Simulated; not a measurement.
## BiO: the effect of functional

The system is BiO.

```
Bi O
1.0
     1.97287    1.13904    3.08013
    -1.97287    1.13904    3.08013
     0.00000   -2.27807    3.08013
Bi O
1 1
Direct
  0.00727 0.00727 0.00727
  0.26773 0.26773 0.26773
```

The cell comes from a database or a generator and needn't be the stable form of this composition.

The cell isn't the ideal one: volume scaled by 0.96.

Alike in all runs:

```yaml
Program: an electronic-structure code
Task: single point
Potentials_or_basis: built-in PAW
k_mesh: 8 × 8 × 8
Occupations: fermi-dirac, width 0.05 eV
Spin: no spin polarisation
```

```tsv
functional	cutoff	pressure (GPa)	largest force (eV/Å)
LDA	420 eV (not typed: the program's choice for these potentials)	-1.9	0.03
PBEsol	420 eV (not typed: the program's choice for these potentials)	?	?
r2SCAN	500 eV (not typed: the program's choice for these potentials)	1.5	0.04
```

What does the run with functional PBEsol give?

Pressure 0.4 GPa; largest force 0.02 eV/Å.

Caveats: an odd number of electrons without spin polarisation forces a metal; a magnetic or distorted state may lie lower; the PAW data sets come from PBE, with cores solved anew for the run's functional, which leaves a small shift of forces and pressure.

Wall-clock times with 2 atoms in the input: PBEsol single point, 3.8 s; LDA single point, 5.1 s; r2SCAN single point, 7.9 s. They ran on 2 threads of Intel Xeon at 2.5 GHz (Skylake/Cascade Lake). The times give a sense of scale, and aren't a controlled comparison. The hosts were shared with other jobs. The program was a development build.
